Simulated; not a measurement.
Runs of the program on CsI. It takes space group Pm-3m (No. 221, cubic). Conventional cell: a = 4.567 Å, b = 4.567 Å, c = 4.567 Å, α = 90.00°, β = 90.00°, γ = 90.00°. Cs (site symmetry m-3m) has 8 I at 3.95 Å as nearest neighbours. I (site symmetry m-3m) has 8 Cs at 3.95 Å as nearest neighbours.

| task | level | potentials or basis | cell | k mesh | cutoff (eV) | smearing | atoms under strain | points for each segment of the path | gap on the mesh (eV) | pressure (GPa) | V0 of scaled cells (Å³/atom) | B0 (GPa) |
| --- | --- | --- | --- | --- | --- | --- | --- | --- | --- | --- | --- | --- |
| elastic constants | PBEsol | built-in PAW | as given | 5 × 5 × 5 | 420 | fixed | relaxed | - | 3.76 | -0.5 | - | - |
| equation of state | PBEsol | PseudoDojo PBEsol stringent | as given | 6 × 6 × 6 | 1034 | fermi-dirac 0.05 eV | - | - | - | - | 45.71 | 13 |
| band structure | BPBE | built-in PAW | as given | 6 × 6 × 6 | 420 | fermi-dirac 0.05 eV | - | 14 | 3.97 | (a) | - | - |
| Born charges and dielectric tensor | r2SCAN | built-in PAW | as given | 6 × 6 × 6 | 500 | fixed | - | - | 4.62 | - | - | - |
| equation of state | r2SCAN+D3(BJ) | built-in PAW | as given | 6 × 6 × 6 | 500 | fermi-dirac 0.05 eV | - | - | - | - | (b) | 13 |
| relaxation of cell and atoms | PBEsol | built-in PAW | relaxed | 6 × 6 × 6 | 420 | fermi-dirac 0.05 eV | - | - | 3.85 | 0.0 | - | - |
| band structure | revPBE | built-in PAW | as given | 6 × 6 × 6 | 420 | fermi-dirac 0.05 eV | - | 14 | (c) | 1.7 | - | - |

Alike in all rows: no spin polarisation.

Task: Estimate the missing entries.

Result: (a) 0.9; (b) 47.53; (c) 4.11.

Caveats: spin-orbit coupling is left out, which moves the levels of the heavy elements (some runs); the PAW data sets come from PBE, with cores solved anew for the run's functional, which leaves a small shift of forces and pressure (some runs); odd divisions of the mesh miss points on the zone boundary, where band edges often lie, so the gap on the mesh can be too wide (some runs); the PAW data sets were made with another functional, which shifts forces and pressure a little (some runs); the plane-wave basis is chosen anew once the cell has moved, so the energies of steps on either side of that aren't comparable (some runs).

A k mesh can miss the band edges, and the runs leave out spin-orbit coupling on Cs, I.

Runs at the PBE level aren't shown here.

Time and hardware: 7 timed runs behind this (inputs of 2 atoms) needed 3.1 to 45 s of wall time each (median 4.7 s), on 2 threads of Arm Neoverse V2. For example: PBEsol cell relaxation, 3.1 s; revPBE band structure, 3.3 s; BPBE band structure, 3.5 s; PBEsol elastic-constant run, 4.7 s; r2SCAN+D3(BJ) equation of state, 19 s; PBEsol equation of state, 23 s. Launch command of the longest: `dft run input.yaml --threads 2 --pin off --max-ram 5120MiB --backend cpu --events-out ev --progress --plain --runs-dir out`. Each time covers all that its run computed. The hosts were shared, so the times are rough. The program was a development build.
